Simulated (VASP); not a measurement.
**InBi: relaxation of cell and atoms with LDA**

The system is InBi.

```
CELL_PARAMETERS angstrom
4.85406 0.00000 0.00000
0.00000 4.85406 0.00000
0.00000 0.00000 4.83777
ATOMIC_POSITIONS crystal
In 0.00000 0.00000 0.00000
In 0.50000 0.50000 0.00000
Bi 0.00000 0.50000 0.39630
Bi 0.50000 0.00000 0.60370
```

```json
{
 "Program": "VASP 6.6.1",
 "Task": "relaxation of cell and atoms",
 "Functional": "LDA",
 "Potentials or basis": "VASP PAW LDA potentials, release 64 (In_d, Bi_d)",
 "Cutoff": "600 eV",
 "k mesh": "8 × 8 × 8",
 "Occupations": "methfessel-paxton, width 0.1 eV",
 "Spin": "no spin polarisation",
 "Further INCAR settings": "ALGO = Normal; EDIFF = 1e-07; IBRION = 2; EDIFFG = -0.005; NSW = 90; ISIF = 3"
}
```

```
Relaxed volume                         : 28.47 Å³/atom
Relaxed cell                           : a = 4.852 Å, b = 4.852 Å, c = 4.837 Å, α = 90.00°, β = 90.00°, γ = 90.00°
Space group after relaxing (to 0.05 Å) : P4/nmm (No. 129)
Energy gained by relaxing              : 0.0 meV/atom
Ionic steps                            : 3
Pressure after relaxing                : 0.0 GPa
Largest force after relaxing           : 0.004 eV/Å
Band gap on the k mesh                 : none (metal or under the smearing width)
```

Forces on the atoms (eV/Å):
```
In   0.000  0.000  0.000
In   0.000  0.000  0.000
Bi   0.000  0.000  0.004
Bi   0.000  0.000 -0.004
```

Final structure:
```
In Bi
1.0
     4.85233    0.00000    0.00000
     0.00000    4.85233    0.00000
     0.00000    0.00000    4.83691
In Bi
2 2
Cartesian
  0.0000 0.0000 0.0000
  2.4262 2.4262 0.0000
  0.0000 2.4262 1.9169
  2.4262 0.0000 2.9200
```

Levels at points of the mesh, in eV from the Fermi level:
```
           k point  band 25  band 26  band 27  band 28  band 29  band 30  band 31  band 32
(0.00, 0.00, 0.00)    -3.54    -2.73    -2.38     0.75     1.18     1.18     3.03     3.03
(0.50, 0.00, 0.00)    -2.09    -2.09    -1.76    -1.76     1.17     1.17     2.93     2.93
(0.50, 0.50, 0.00)    -1.27    -1.27     0.09     0.09     0.43     0.43     0.60     0.60
(0.00, 0.00, 0.50)    -2.06    -2.06    -1.28    -1.28    -1.01     0.94     2.76     3.68
(0.50, 0.00, 0.50)    -1.26    -1.26    -0.92    -0.92    -0.01    -0.01     1.84     1.84
(0.50, 0.50, 0.50)    -4.44    -4.44    -3.92    -3.92     4.46     4.46     5.78     5.78
```

Wall time 5.3 min on 1 thread of Intel(R) Xeon(R) Platinum 8488C (Sapphire Rapids), on a shared host, peak memory 0.4 GiB.

Caveat: spin-orbit coupling is left out, which moves the levels of the heavy elements.
